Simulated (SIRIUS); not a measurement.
# HgS in SIRIUS: convergence with density cutoff

HgS:

```
Hg S
1.0
     0.00000    2.92585    2.92585
     2.92585    0.00000    2.92585
     2.92585    2.92585    0.00000
Hg S
1 1
Direct
  0.00000 0.00000 0.00000
  0.75000 0.75000 0.75000
```

Measurements of this composition are mostly on another form, of space group No. 152.

```yaml
Program: SIRIUS 7.10.0
Task: single point
Functional: PBE
Potentials_or_basis: JTH 2.0 PBE (PAW)
Cutoff: 557 eV
Density_cutoff: 2667 eV
k_mesh: 8 × 8 × 8
Occupations: fermi-dirac, width 0.05 eV
Spin: no spin polarisation
```

These are the settings of the first run; the series varies density cutoff, with any setting tied to it.

Hardware: 1 thread of Arm Neoverse V1, on a shared host.

```csv
density cutoff,"energy less the tightest run, at zero smearing (meV/atom)",pressure (GPa),SCF cycles,CPU time (s),peak memory (GiB)
2666.7 eV,-0.67,4.40,36,59,0.25
3483.1 eV,-0.91,4.37,31,54,0.28
4408.2 eV,-0.44,4.32,29,54,0.33
5442.3 eV,-0.07,4.32,33,60,0.38
7197.4 eV,-0.03,4.32,39,72,0.48
9197.4 eV,0.00,4.32,32,69,0.64
12245.1 eV,0.00,4.32,31,77,0.81
```

Against the tightest run, the energy stays within 1 meV/atom from 2666.7 eV on; the pressure stays within 0.1 GPa from 2666.7 eV on. The tightest run that finished is the yardstick and may itself not be fully converged.
